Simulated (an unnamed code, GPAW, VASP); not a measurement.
**One calculation of SiC, 3 ways**

```
Si C
1.0
     0.00000    2.17900    2.17900
     2.17900    0.00000    2.17900
     2.17900    2.17900    0.00000
Si C
1 1
Direct
  0.00000 0.00000 0.00000
  0.75000 0.75000 0.75000
```

Alike in all runs: task single point; functional PBE; k mesh 10 × 10 × 10; occupations gaussian, width 0.012 eV; no spin polarisation; no spin-orbit coupling. Pressure is positive in compression and, in plane waves, holds the error of the finite cutoff.

```tsv
program and potentials	plane-wave cutoff (eV)	notes	band gap (eV)	pressure (GPa)
unnamed code, all-electron LAPW, scalar-relativistic	-	-	1.36	3.28
VASP, PBE PAW files C, Si, 520 eV	520	-	?	?
GPAW, GPAW PAW data sets (gpaw-data 1.2.1)	800	-	1.35	4.51
```

Problem. Estimate from the other rows what the run with VASP, PBE PAW files C, Si, 520 eV gave.

Solution. Band gap 1.36 eV; pressure 3.22 GPa. The other rows, which needn't bracket it: band gap 1.35 to 1.36; pressure 3.28 to 4.51.

How long it took:

|  | unnamed code | VASP | GPAW |
| --- | --- | --- | --- |
| wall time | 13 s | - | - |
| run on | 1 thread | - | - |
| processor | Intel Xeon at 2.5 GHz (Skylake/Cascade Lake) | - | - |
| launch command | `dft run input.yaml --threads 1 --pin off --max-ram 3072MiB --backend cpu --events-out ev --progress --plain --runs-dir out` | `mpirun -np 1 vasp_std > vasp.out` | `OMP_NUM_THREADS=1 python run.py` |

Each run was timed once on a host shared with other jobs, which can slow it. A time includes anything else that the run computed. The unnamed code was a development build.
